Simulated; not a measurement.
Calculated O-17 nuclear quadrupole resonance for SrH4O3

Cell: a computed structure from the Materials Project (it need not be an observed phase), taken as it stands.

Space group P2_1 (No. 4); a = 3.6641, b = 6.6215, c = 6.1227 Å, β = 90.02°.

```
site  Wyckoff  site symmetry       x       y       z
  Sr       2a              1  0.9991  0.7510  0.3701
  H3       2a              1  0.7881  0.8276  0.8785
  H4       2a              1  0.2071  0.8287  0.8786
  H7       2a              1  0.4946  0.5976  0.0308
  H9       2a              1  0.5013  0.6017  0.7052
 O11       2a              1  0.9974  0.8759  0.7862
 O13       2a              1  0.4983  0.7418  0.0568
 O15       2a              1  0.4999  0.5353  0.5643
```

One atom of each set is listed.

All values are calculated (DFT, PBE, plane waves and PAW, scalar-relativistic, 420 eV cutoff, Γ-centred 7×4×4 k-points, Fermi–Dirac smearing 0.02 eV), not measured.

O-17: I = 5/2, Q = -25.58 mb (year-2017 value). Static lattice, zero field.

Question: At which frequencies do the O-17 NQR lines lie?

Answer: For I = 5/2 and η = 0 the lines are 3|C_Q|/20 and twice that; η pulls their ratio below 2. At large η the states mix, and weaker lines appear at sums of the main ones; lines under 5 % of the strongest are left out.

| site | atoms | V_zz (10²¹ V/m²) | C_Q (MHz) | η | line frequencies (MHz) |
| --- | --- | --- | --- | --- | --- |
| O11 | 2 | -10.58 | 6.54 | 0.79 | 1.50, 1.79, 3.29 |
| O13 | 2 | 12.57 | -7.77 | 0.14 | 1.19, 2.32 |
| O15 | 2 | 12.69 | -7.85 | 0.08 | 1.19, 2.35 |

At O13 and O15 V_zz points along its bond to H (within 3°) in each case.

The largest force is 0.4 eV/Å, so the atoms aren't at the calculated equilibrium and relaxing them would move these values.

Time and hardware: the run behind this (16 atoms in its input) took 49 s of wall time on one thread of Arm Neoverse V1. The command was `dft run input.yaml --threads 1 --pin off --max-ram 2560MiB --backend cpu --events-out ev --progress --plain --runs-dir out`. The host was shared, so the time is rough. The program was a development build.
